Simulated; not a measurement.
Set up this calculation, as the native input.

* Task: relaxation of cell and atoms
* Functional: r2SCAN
* Dispersion: rVV10
* Potentials or basis: built-in PAW
* Cutoff: 500 eV (not typed: the program's choice for these potentials)
* k mesh: 6 × 6 × 8
* Occupations: fermi-dirac, width 0.05 eV
* Spin: no spin polarisation

Crystal: NaHg2.

```
CELL_PARAMETERS angstrom
5.02900 0.00000 0.00000
-2.51450 4.35524 0.00000
0.00000 0.00000 3.23040
ATOMIC_POSITIONS crystal
Hg 0.66667 0.33333 0.50000
Hg 0.33333 0.66667 0.50000
Na 0.00000 0.00000 0.00000
```

The input as run:

input.yaml

```yaml
crystal:
  lattice:
    - [5.029, 0.0, 0.0]
    - [-2.5145, 4.3552417556, 0.0]
    - [0.0, 0.0, 3.2304]
  atoms:
    - { symbol: Hg, position: [0.6666666667, 0.3333333333, 0.5] }
    - { symbol: Hg, position: [0.3333333333, 0.6666666667, 0.5] }
    - { symbol: Na, position: [0.0, 0.0, 0.0] }
hamiltonian:
  xc: r2scan
  pseudopotentials: { kind: paw }
  dispersion: rvv10
kpoints:
  mp_grid: { grid: [6, 6, 8] }
scf:
  occupations: { method: fermi_dirac, width: 0.05 }
output:
  forces: true
  stress: true
  eigenvalues: true
relax:
  f_tol: 0.01
  max_steps: 40
  cell: { stress_tol: 0.05 }
```

Potentials or basis: built-in PAW.

Run with:

```bash
$ dft run input.yaml --threads 2 --pin off --max-ram 5632MiB --backend cpu --events-out ev --progress --plain --runs-dir out
```

Results of the run:

```json
{"Relaxed volume": "23.29 Å³/atom", "Relaxed cell": "a = 5.021 Å, b = 5.021 Å, c = 3.201 Å, α = 90.00°, β = 90.00°, γ = 120.00°", "Space group after relaxing (to 0.05 Å)": "P6/mmm (No. 191)", "Energy gained by relaxing": "0.5 meV/atom", "Ionic steps": "4", "Pressure after relaxing": "0.0 GPa", "Band gap on the k mesh": "none (metal or under the smearing width)"}
```

Caveat: the plane-wave basis is chosen anew once the cell has moved, so the energies of steps on either side of that aren't comparable; pairwise dispersion overbinds metals, which lowers pressure and volume; the PAW data sets come from PBE, with cores solved anew for the run's functional, which leaves a small shift of forces and pressure.

It took 23 s on 2 threads of Arm Neoverse V2 (shared host), peak memory 0.66 GiB.
